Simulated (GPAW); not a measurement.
# TaC (Fm-3m) in GPAW: a series of runs

The runs below take TaC through relaxation of cell and atoms, with PBE+D4, PBEsol+D3(BJ).

Everything below comes from runs of GPAW 26.7.0. Logs are shortened: lines on timing, memory, paths and dates and some standing lists are left out, and cuts for length are marked. The log counts tension as positive stress, the text compression.

## 1. The structure

The structure is cubic, space group Fm-3m (No. 225). The conventional cell has a = 4.446 Å, b = 4.446 Å, c = 4.446 Å, α = 90.00°, β = 90.00°, γ = 90.00°. Ta (site symmetry m-3m) has 6 C at 2.22 Å as nearest neighbours. C (site symmetry m-3m) is surrounded by 6 Ta at 2.22 Å.

## 2. Relaxation of cell and atoms, PBE+D4

run.py reads:

```python
from ase.calculators.mixing import SumCalculator
from ase.filters import FrechetCellFilter
from ase.io import read, write
from ase.optimize import BFGS
from dftd4.ase import DFTD4
from gpaw import GPAW, PW

atoms = read('TaC.xyz')

calc = GPAW(mode=PW(800),
            xc='PBE',
            kpts={'size': (10, 10, 10), 'gamma': True},
            occupations={'name': 'fermi-dirac', 'width': 0.05},
            nbands=19,
            convergence={'density': 1e-05, 'forces': 0.0001},
            maxiter=150,
            txt='gpaw.txt')
atoms.calc = SumCalculator([calc, DFTD4(method='pbe')])
opt = BFGS(FrechetCellFilter(atoms), trajectory='relax.traj', logfile='-')
done = opt.run(fmax=0.05, steps=60)
calc.write('gs.gpw')
write('result.traj', atoms)
print('Converged:', done)
print('Cell:', atoms.cell.cellpar().round(4))
print('Volume:', round(atoms.get_volume(), 4))
print(atoms.get_scaled_positions().round(5))
```

TaC.xyz reads:

```xyz
2
Lattice="0.0000000000 2.2230000000 2.2230000000 2.2230000000 0.0000000000 2.2230000000 2.2230000000 2.2230000000 0.0000000000" Properties=species:S:1:pos:R:3 pbc="T T T"
Ta     0.0000000000      0.0000000000      0.0000000000
C      2.2230000000      2.2230000000      2.2230000000
```

Potentials or basis: GPAW PAW data sets (gpaw-data 1.2.1), pw.

Run with:

```sh
$ OMP_NUM_THREADS=1 python run.py
```

gpaw.txt:

```text
__  _  _
 | _ |_)|_||  |
 |__||  | ||/\| - 26.7.0

Input parameters:
  mode=PW(ecut=800.0),
  convergence={'density': 1e-05, 'forces': 0.0001},
  kpts=MonkhorstPack(size=(10, 10, 10), gamma=True),
  maxiter=150,
  nbands=19,
  occupations=Occupations(name='fermi-dirac', width=0.05),
  xc=XC(name='PBE')

Diagonalizing LCAO Hamiltonian
Converting LCAO to pw mode

              C

       Ta

Atoms  # Å, Bohr magnetons
|   | symbol |        x |        y |        z |    initial magnetic moments |
|---|--------|----------|----------|----------|-----------------------------|
| 0 |     Ta | 0.000000 | 0.000000 | 0.000000 | ( 0.0000,  0.0000,  0.0000) |
| 1 |      C | 2.223000 | 2.223000 | 2.223000 | ( 0.0000,  0.0000,  0.0000) |

Unit cell  # Å
| periodic |        x |        y |        z |  lengths |    angles |
|----------|----------|----------|----------|----------|-----------|
|      yes | 0.000000 | 2.223000 | 2.223000 | 3.143797 | 60.000000 |
|      yes | 2.223000 | 0.000000 | 2.223000 | 3.143797 | 60.000000 |
|      yes | 2.223000 | 2.223000 | 0.000000 | 3.143797 | 60.000000 |

Number of symmetries: 48
Symmetry operations  # r_c * U_cc + t_c -> r_c
|    | kind |            matrix            |
|----|------|------------------------------|
|  0 |  σ   |  1, 0, 0,  1, 0,-1,  1,-1, 0 |
|  1 |  C2  |  1, 0, 0,  1,-1, 0,  1, 0,-1 |
|  2 |  E   |  1, 0, 0,  0, 1, 0,  0, 0, 1 |
|  3 |  σ   |  1, 0, 0,  0, 0, 1,  0, 1, 0 |
|  4 |  C4  |  1, 0,-1,  1, 0, 0,  1,-1, 0 |
|  5 |  S6  |  1, 0,-1,  1,-1, 0,  1, 0, 0 |
|  6 |  σ   |  1, 0,-1,  0, 1,-1,  0, 0,-1 |
|  7 |  C3  |  1, 0,-1,  0, 0,-1,  0, 1,-1 |
|  8 |  S6  |  1,-1, 0,  1, 0, 0,  1, 0,-1 |
|  9 |  C4  |  1,-1, 0,  1, 0,-1,  1, 0, 0 |
| 10 |  C3  |  1,-1, 0,  0,-1, 1,  0,-1, 0 |
| 11 |  σ   |  1,-1, 0,  0,-1, 0,  0,-1, 1 |
| 12 |  σ   |  0, 1, 0,  1, 0, 0,  0, 0, 1 |
| 13 |  C4  |  0, 1, 0,  0, 1,-1, -1, 1, 0 |
| 14 |  C3  |  0, 1, 0,  0, 0, 1,  1, 0, 0 |
| 15 |  S6  |  0, 1, 0, -1, 1, 0,  0, 1,-1 |
| 16 |  C2  |  0, 1,-1,  1, 0,-1,  0, 0,-1 |
| 17 |  σ   |  0, 1,-1,  0, 1, 0, -1, 1, 0 |
| 18 |  S4  |  0, 1,-1,  0, 0,-1,  1, 0,-1 |
| 19 |  C4  |  0, 1,-1, -1, 1, 0,  0, 1, 0 |
| 20 |  C3  |  0, 0, 1,  1, 0, 0,  0, 1, 0 |
| 21 |  σ   |  0, 0, 1,  0, 1, 0,  1, 0, 0 |
| 22 |  S6  |  0, 0, 1,  0,-1, 1, -1, 0, 1 |
| 23 |  C4  |  0, 0, 1, -1, 0, 1,  0,-1, 1 |
| 24 |  S4  |  0, 0,-1,  1, 0,-1,  0, 1,-1 |
| 25 |  C3  |  0, 0,-1,  0, 1,-1,  1, 0,-1 |
| 26 |  C2  |  0, 0,-1,  0,-1, 0, -1, 0, 0 |
| 27 |  S6  |  0, 0,-1, -1, 0, 0,  0,-1, 0 |
| 28 |  S4  |  0,-1, 1,  1,-1, 0,  0,-1, 0 |
| 29 |  C4  |  0,-1, 1,  0, 0, 1, -1, 0, 1 |
| 30 |  C2  |  0,-1, 1,  0,-1, 0,  1,-1, 0 |
| 31 |  σ   |  0,-1, 1, -1, 0, 1,  0, 0, 1 |
| 32 |  C3  |  0,-1, 0,  1,-1, 0,  0,-1, 1 |
| 33 |  S6  |  0,-1, 0,  0, 0,-1, -1, 0, 0 |
| 34 |  S4  |  0,-1, 0,  0,-1, 1,  1,-1, 0 |
| 35 |  C2  |  0,-1, 0, -1, 0, 0,  0, 0,-1 |
| 36 |  C2  | -1, 1, 0,  0, 1, 0,  0, 1,-1 |
| 37 |  S6  | -1, 1, 0,  0, 1,-1,  0, 1, 0 |
| 38 |  S4  | -1, 1, 0, -1, 0, 1, -1, 0, 0 |
| 39 |  C3  | -1, 1, 0, -1, 0, 0, -1, 0, 1 |
| 40 |  S6  | -1, 0, 1,  0, 0, 1,  0,-1, 1 |
| 41 |  C2  | -1, 0, 1,  0,-1, 1,  0, 0, 1 |
| 42 |  C3  | -1, 0, 1, -1, 1, 0, -1, 0, 0 |
| 43 |  S4  | -1, 0, 1, -1, 0, 0, -1, 1, 0 |
| 44 |  C2  | -1, 0, 0,  0, 0,-1,  0,-1, 0 |
| 45 |  i   | -1, 0, 0,  0,-1, 0,  0, 0,-1 |
| 46 |  σ   | -1, 0, 0, -1, 1, 0, -1, 0, 1 |
| 47 |  C2  | -1, 0, 0, -1, 0, 1, -1, 1, 0 |

BZ-sampling:
  Number of BZ points: 1000
  Number of IBZ points: 47
[... 130 lines left out ...]
SCF iterations
|iter     | |      energy | eigst |  dens |force |
|---------|-|-------------|-------|-------|------|
|iter:   1| |  -22.320796 | +0.03 |       |      |
|iter:   2| |  -21.722126 | -2.57 | -0.85 |      |
|iter:   3| |  -20.268828 | -1.47 | -0.91 |      |
|iter:   4| |  -20.278448 | -3.26 | -1.70 |      |
|iter:   5| |  -20.287432 | -3.49 | -1.93 |      |
|iter:   6| |  -20.287382 | -5.60 | -3.09 |      |
|iter:   7| |  -20.287381c| -7.10 | -3.74 |      |
|iter:   8| |  -20.287381c| -7.63c| -4.26 |      |
|iter:   9| |  -20.287381c| -9.34c| -5.42c|      |
|iter:  10| |  -20.287381c|-10.10c| -5.86c|-24.55c|

Converged in 10 steps
Energy contributions relative to reference atoms: (reference = -425200.069516)

Energy contributions:
  Kinetic:          20.844492
  Coulomb:         -21.606874
  Zero:             -0.138190
  External:          0.000000
  Xc:              -19.385615
  Entropy:          -0.002386
  Spinorbit:         0.000000
  ----------------------------
  Free energy:     -20.288574
  Extrapolated:    -20.287381
[... 29 lines left out ...]
Stress tensor  # eV/Ang^3
|         x |         y |         z |
|-----------|-----------|-----------|
| -0.045253 |  0.000000 |  0.000000 |
|  0.000000 | -0.045253 | -0.000000 |
|  0.000000 | -0.000000 | -0.045253 |

Forces  # eV/Ang
|        x |        y |        z |
|----------|----------|----------|
| -0.00000 | -0.00000 | -0.00000 |  # Ta   0
|  0.00000 |  0.00000 |  0.00000 |  # C    1

Diagonalizing LCAO Hamiltonian
Converting LCAO to pw mode

              C

       Ta

Atoms  # Å, Bohr magnetons
|   | symbol |         x |         y |         z |    initial magnetic moments |
|---|--------|-----------|-----------|-----------|-----------------------------|
| 0 |     Ta | -0.000000 | -0.000000 | -0.000000 | ( 0.0000,  0.0000,  0.0000) |
| 1 |      C |  2.226151 |  2.226151 |  2.226151 | ( 0.0000,  0.0000,  0.0000) |

Unit cell  # Å
| periodic |        x |        y |        z |  lengths |    angles |
|----------|----------|----------|----------|----------|-----------|
|      yes | 0.000000 | 2.226151 | 2.226151 | 3.148253 | 60.000000 |
|      yes | 2.226151 | 0.000000 | 2.226151 | 3.148253 | 60.000000 |
|      yes | 2.226151 | 2.226151 | 0.000000 | 3.148253 | 60.000000 |

Number of symmetries: 12
Symmetry operations  # r_c * U_cc + t_c -> r_c
|    | kind |            matrix            |
|----|------|------------------------------|
|  0 |  E   |  1, 0, 0,  0, 1, 0,  0, 0, 1 |
|  1 |  σ   |  1, 0, 0,  0, 0, 1,  0, 1, 0 |
|  2 |  σ   |  0, 1, 0,  1, 0, 0,  0, 0, 1 |
|  3 |  C3  |  0, 1, 0,  0, 0, 1,  1, 0, 0 |
|  4 |  C3  |  0, 0, 1,  1, 0, 0,  0, 1, 0 |
|  5 |  σ   |  0, 0, 1,  0, 1, 0,  1, 0, 0 |
|  6 |  C2  |  0, 0,-1,  0,-1, 0, -1, 0, 0 |
|  7 |  S6  |  0, 0,-1, -1, 0, 0,  0,-1, 0 |
[... 138 lines left out ...]
SCF iterations
|iter     | |      energy | eigst |  dens |force |
|---------|-|-------------|-------|-------|------|
|iter:   1| |  -22.322722 | +0.03 |       |      |
|iter:   2| |  -21.723622 | -2.57 | -0.85 |      |
|iter:   3| |  -20.272974 | -1.47 | -0.91 |      |
|iter:   4| |  -20.282403 | -3.26 | -1.69 |      |
|iter:   5| |  -20.291341 | -3.49 | -1.93 |      |
|iter:   6| |  -20.291288 | -5.58 | -3.08 |      |
|iter:   7| |  -20.291287c| -7.09 | -3.74 |      |
|iter:   8| |  -20.291287c| -7.62c| -4.25 |      |
|iter:   9| |  -20.291287c| -9.33c| -5.41c|      |
|iter:  10| |  -20.291287c|-10.08c| -5.86c|-24.93c|

Converged in 10 steps
Energy contributions relative to reference atoms: (reference = -425200.069516)

Energy contributions:
  Kinetic:          19.949130
  Coulomb:         -20.856619
  Zero:             -0.138626
  External:          0.000000
  Xc:              -19.243967
  Entropy:          -0.002411
  Spinorbit:         0.000000
  ----------------------------
  Free energy:     -20.292493
  Extrapolated:    -20.291287
[... 29 lines left out ...]
Stress tensor  # eV/Ang^3
|         x |         y |         z |
|-----------|-----------|-----------|
| -0.035904 | -0.000000 | -0.000000 |
| -0.000000 | -0.035904 | -0.000000 |
| -0.000000 | -0.000000 | -0.035904 |

Forces  # eV/Ang
|       x |       y |        z |
|---------|---------|----------|
| 0.00000 | 0.00000 |  0.00000 |  # Ta   0
| 0.00000 | 0.00000 | -0.00000 |  # C    1

Interpolating wave functions to new cell

              C

       Ta

Atoms  # Å, Bohr magnetons
|   | symbol |         x |        y |        z |    initial magnetic moments |
|---|--------|-----------|----------|----------|-----------------------------|
| 0 |     Ta | -0.000000 | 0.000000 | 0.000000 | ( 0.0000,  0.0000,  0.0000) |
| 1 |      C |  2.229263 | 2.229263 | 2.229263 | ( 0.0000,  0.0000,  0.0000) |

Unit cell  # Å
| periodic |        x |        y |        z |  lengths |    angles |
|----------|----------|----------|----------|----------|-----------|
|      yes | 0.000000 | 2.229263 | 2.229263 | 3.152653 | 59.999998 |
|      yes | 2.229263 | 0.000000 | 2.229263 | 3.152653 | 59.999998 |
|      yes | 2.229263 | 2.229263 | 0.000000 | 3.152653 | 59.999998 |

Number of symmetries: 12
Symmetry operations  # r_c * U_cc + t_c -> r_c
|    | kind |            matrix            |
|----|------|------------------------------|
|  0 |  E   |  1, 0, 0,  0, 1, 0,  0, 0, 1 |
|  1 |  σ   |  1, 0, 0,  0, 0, 1,  0, 1, 0 |
|  2 |  σ   |  0, 1, 0,  1, 0, 0,  0, 0, 1 |
|  3 |  C3  |  0, 1, 0,  0, 0, 1,  1, 0, 0 |
|  4 |  C3  |  0, 0, 1,  1, 0, 0,  0, 1, 0 |
|  5 |  σ   |  0, 0, 1,  0, 1, 0,  1, 0, 0 |
|  6 |  C2  |  0, 0,-1,  0,-1, 0, -1, 0, 0 |
|  7 |  S6  |  0, 0,-1, -1, 0, 0,  0,-1, 0 |
[... 138 lines left out ...]
SCF iterations
|iter     | |      energy | eigst |  dens |force |
|---------|-|-------------|-------|-------|------|
|iter:   1| |  -20.294616 | -2.70 |       |      |
|iter:   2| |  -20.294563 | -5.99 | -2.79 |      |
|iter:   3| |  -20.294308c| -4.88 | -2.82 |      |
|iter:   4| |  -20.294311c| -6.45 | -3.70 |      |
|iter:   5| |  -20.294313c| -7.43c| -4.15 |      |
|iter:   6| |  -20.294313c| -8.03c| -4.43 |      |
|iter:   7| |  -20.294313c| -9.22c| -5.62c|      |
|iter:   8| |  -20.294313c| -9.73c| -5.98c|-24.94c|

Converged in 8 steps
Energy contributions relative to reference atoms: (reference = -425200.069516)

Energy contributions:
  Kinetic:          19.073842
  Coulomb:         -20.122957
  Zero:             -0.139039
  External:          0.000000
  Xc:              -19.104941
  Entropy:          -0.002437
  Spinorbit:         0.000000
  ----------------------------
  Free energy:     -20.295532
  Extrapolated:    -20.294313
[... 29 lines left out ...]
Stress tensor  # eV/Ang^3
|         x |         y |         z |
|-----------|-----------|-----------|
| -0.026843 |  0.000000 |  0.000000 |
|  0.000000 | -0.026843 |  0.000000 |
|  0.000000 |  0.000000 | -0.026843 |

Forces  # eV/Ang
|        x |        y |        z |
|----------|----------|----------|
| -0.00000 | -0.00000 |  0.00000 |  # Ta   0
|  0.00000 | -0.00000 | -0.00000 |  # C    1

# Writing to gs.gpw (mode='')
```

It took 2.2 min on 1 thread of Arm Neoverse V1, shared host; peak memory 0.26 GiB.

What came out:

| Quantity | Value |
| --- | --- |
| Free energy | -20.8889 eV |
| Relaxed volume | 11.08 Å³/atom |
| Relaxed cell | a = 3.153 Å, b = 3.153 Å, c = 3.153 Å, α = 60.00°, β = 60.00°, γ = 60.00° |
| Space group after relaxing (to 0.05 Å) | Fm-3m (No. 225) |
| Energy gained by relaxing | 1.0 meV/atom |
| Ionic steps | 3 |
| Pressure after relaxing | 0.0 GPa |
| Band gap on the k mesh | none (metal or under the smearing width) |
| Dispersion energy per atom | -0.297 eV |

Step by step:
```tsv
step	energy change (eV)	largest force (eV/Å)	pressure (GPa)	volume (Å³)
1	0.0000	0.0000	2.89	21.97
2	-0.0014	0.0000	1.43	22.06
3	-0.0019	0.0000	0.01	22.16
```

Final structure:
```cif
data_structure
_symmetry_space_group_name_H-M 'P 1'
_symmetry_Int_Tables_number 1
_cell_length_a 3.1527
_cell_length_b 3.1527
_cell_length_c 3.1527
_cell_angle_alpha 60.000
_cell_angle_beta 60.000
_cell_angle_gamma 60.000
_cell_volume 22.16
loop_
_atom_site_label
_atom_site_type_symbol
_atom_site_fract_x
_atom_site_fract_y
_atom_site_fract_z
_atom_site_occupancy
Ta1 Ta 0.00000 0.00000 0.00000 1
C1 C 0.50000 0.50000 0.50000 1
```

Caveat: the real-space grid changes only in steps as the cell moves; pairwise dispersion overbinds metals, which lowers pressure and volume. Zero-point motion and thermal expansion aren't in these numbers.

## 3. Relaxation of cell and atoms, PBEsol+D3(BJ)

run.py, as its differences from that of step 2:

```diff
@@ -4,9 +4,11 @@
 from ase.optimize import BFGS
-from dftd4.ase import DFTD4
-from gpaw import GPAW, PW
+from dftd3.ase import DFTD3
+from gpaw import GPAW, PW, setup_paths
 
-atoms = read('TaC.xyz')
+setup_paths.insert(0, '.')
+
+atoms = read('POSCAR')
 
 calc = GPAW(mode=PW(800),
-            xc='PBE',
+            xc='PBEsol',
             kpts={'size': (10, 10, 10), 'gamma': True},
@@ -17,5 +19,5 @@
             txt='gpaw.txt')
-atoms.calc = SumCalculator([calc, DFTD4(method='pbe')])
+atoms.calc = SumCalculator([calc, DFTD3(method='pbesol', damping='d3bj')])
 opt = BFGS(FrechetCellFilter(atoms), trajectory='relax.traj', logfile='-')
-done = opt.run(fmax=0.05, steps=60)
+done = opt.run(fmax=0.05, steps=100)
 calc.write('gs.gpw')
```

POSCAR reads:

```
TaC
1.0
    0.0000000000      2.2230000000      2.2230000000
    2.2230000000      0.0000000000      2.2230000000
    2.2230000000      2.2230000000      0.0000000000
Ta C
1 1
Direct
    0.0000000000      0.0000000000      0.0000000000
    0.5000000000      0.5000000000      0.5000000000
```

Potentials or basis: PAW data sets generated in the run's folder for this functional, pw.

Run with:

```sh
$ gpaw-setup -f PBEsol C Ta
$ OMP_NUM_THREADS=1 python run.py
```

Wall time 67 s (1 thread of Arm Neoverse V1, shared host); peak memory 0.22 GiB.

The run converged. Its results:

```
Free energy                            : -22.5392 eV
Relaxed volume                         : 10.73 Å³/atom
Relaxed cell                           : a = 3.120 Å, b = 3.120 Å, c = 3.120 Å, α = 60.00°, β = 60.00°, γ = 60.00°
Space group after relaxing (to 0.05 Å) : Fm-3m (No. 225)
Energy gained by relaxing              : 5.9 meV/atom
Ionic steps                            : 3
Pressure after relaxing                : 0.1 GPa
Band gap on the k mesh                 : none (metal or under the smearing width)
Dispersion energy per atom             : -0.472 eV
```

Step by step:
| step | energy change (eV) | largest force (eV/Å) | pressure (GPa) | volume (Å³) |
| --- | --- | --- | --- | --- |
| 1 | 0.0000 | 0.0000 | -7.87 | 21.97 |
| 2 | -0.0091 | 0.0000 | -4.00 | 21.72 |
| 3 | -0.0119 | 0.0000 | 0.10 | 21.47 |

Final structure:
```
Ta C
1.0
     0.00000    2.20586    2.20586
     2.20586    0.00000    2.20586
     2.20586    2.20586    0.00000
Ta C
1 1
Cartesian
  0.0000 0.0000 0.0000
  2.2059 2.2059 2.2059
```

Levels at points of the mesh, in eV from the Fermi level:
| k point | band 5 | band 6 | band 7 | band 8 | band 9 | band 10 | band 11 | band 12 | band 13 | band 14 |
| --- | --- | --- | --- | --- | --- | --- | --- | --- | --- | --- |
| (0.00, 0.00, 0.00) | -14.87 | -1.33 | -1.33 | -1.33 | -0.40 | -0.40 | -0.40 | 0.76 | 0.76 | 7.04 |
| (0.50, 0.50, 0.00) | -12.75 | -4.66 | -4.54 | -1.67 | -1.67 | 2.80 | 4.34 | 4.34 | 7.30 | 8.66 |
| (0.50, 0.50, 0.50) | -10.22 | -8.84 | -5.54 | -5.54 | 2.90 | 2.90 | 3.94 | 5.52 | 10.41 | 10.41 |

Caveat: the real-space grid changes only in steps as the cell moves; pairwise dispersion overbinds metals, which lowers pressure and volume.
